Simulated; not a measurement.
## ZnSe: moving Zn off its site

ZnSe, F-43m, a = 5.668 Å (as given, not relaxed at this level: -0.1 GPa). The program: r2SCAN, PAW, 500 eV, Γ-centred 8×8×8 mesh on 2 atoms, Gaussian smearing 0.05 eV; no spin polarisation.

```xyz
2
Lattice="0.0000 2.8338 2.8338 2.8338 0.0000 2.8338 2.8338 2.8338 0.0000" Properties=species:S:1:pos:R:3 pbc="T T T"
Zn    0.0000    0.0000    0.0000
Se    4.2507    4.2507    4.2507
```

Atom 1 (Zn) moves by x along the unit vector (0.707, 0.707, 0.000), with its periodic images; all else is held. y is the free energy of the cell over the start, F the force along the path summed over the moved atoms. Symmetry makes y even in x.

| x (Å) | y (meV) | F (eV/Å) |
| --- | --- | --- |
| -0.1000 | 27.56 | 0.56 |
| -0.0500 | ? | ? |
| 0.0000 | 0.00 | 0.00 |
| 0.0250 | 1.71 | -0.14 |
| 0.0750 | 15.45 | -0.41 |
| 0.0875 | 21.07 | -0.48 |

Q: Fit y = c2 x² + c4 x⁴ to the energies of the other rows, give the force constant, and predict energy and force of the missing row.

A: Least squares on the rows shown. y = 2735.8 x² + 2040.2 x⁴. The force constant is 2 c2 = 5.47 eV/Å² (for all images moving together, not for a lone atom). With two atoms in a cubic cell this is the optical mode at Γ without the LO field: ω = 521.5 √(2 c2/μ) = 204 cm⁻¹ for μ = 35.77 u. The force −dy/dx at the missing row is 0.27 eV/Å (computed 0.27). At x = -0.0500 the fit asked for gives 6.85 meV. The run gave 6.85 meV, the same to the digits shown.

Cost: 6 of the runs behind this (r2SCAN single point; inputs of 2 atoms) took 5.4 to 12 s of wall time each (median 12 s), on one thread of Intel Xeon Platinum 8259CL (Skylake/Cascade Lake), where recorded. Some hosts were shared, and the program was a development build.
